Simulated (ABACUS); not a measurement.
CsI:

```
CELL_PARAMETERS angstrom
4.56670 0.00000 0.00000
0.00000 4.56670 0.00000
0.00000 0.00000 4.56670
ATOMIC_POSITIONS crystal
Cs 0.00000 0.00000 0.00000
I 0.50000 0.50000 0.50000
```

* Program: ABACUS 3.10.1
* Task: relaxation of cell and atoms
* Functional: PBEsol
* Potentials or basis: GBRV ultrasoft 1.5 PBEsol
* Cutoff: 544 eV
* Density cutoff: 4354 eV
* Basis: plane waves
* k mesh: 5 × 5 × 5
* Occupations: fermi-dirac, width 0.05 eV
* Spin: no spin polarisation

At the start: pressure -0.5 GPa; volume 47.62 Å³/atom.

Question: Where does the relaxation end?

Answer: Over 7 steps the energy falls by 3.0 meV/atom and the volume is 45.83 Å³/atom (-3.8 %); space group Pm-3m (No. 221, to 0.05 Å).

The path:
```csv
step,energy change (eV),largest force (eV/Å),pressure (GPa),volume (Å³)
1,0.0000,0.0000,-0.48,95.24
2,-0.0006,0.0000,-0.46,95.03
3,-0.0017,0.0000,-0.42,94.63
4,-0.0030,0.0000,-0.35,94.06
5,-0.0044,0.0000,-0.27,93.35
6,-0.0054,0.0000,-0.16,92.54
7,-0.0060,0.0000,-0.05,91.66
```

Final structure:
```
CELL_PARAMETERS angstrom
4.50884 0.00000 0.00000
0.00000 4.50884 0.00000
0.00000 0.00000 4.50884
ATOMIC_POSITIONS crystal
Cs 0.00000 0.00000 0.00000
I 0.50000 0.50000 0.50000
```

Caveat: there are fewer bands than atomic start orbitals, so a level may be missed at k points of high symmetry.

Time and hardware: the PBEsol cell relaxation behind this (2 atoms in its input) needed 2.8 min of wall time on 4 MPI ranks of Intel Xeon Platinum 8488C (Sapphire Rapids). The host was shared with other jobs.
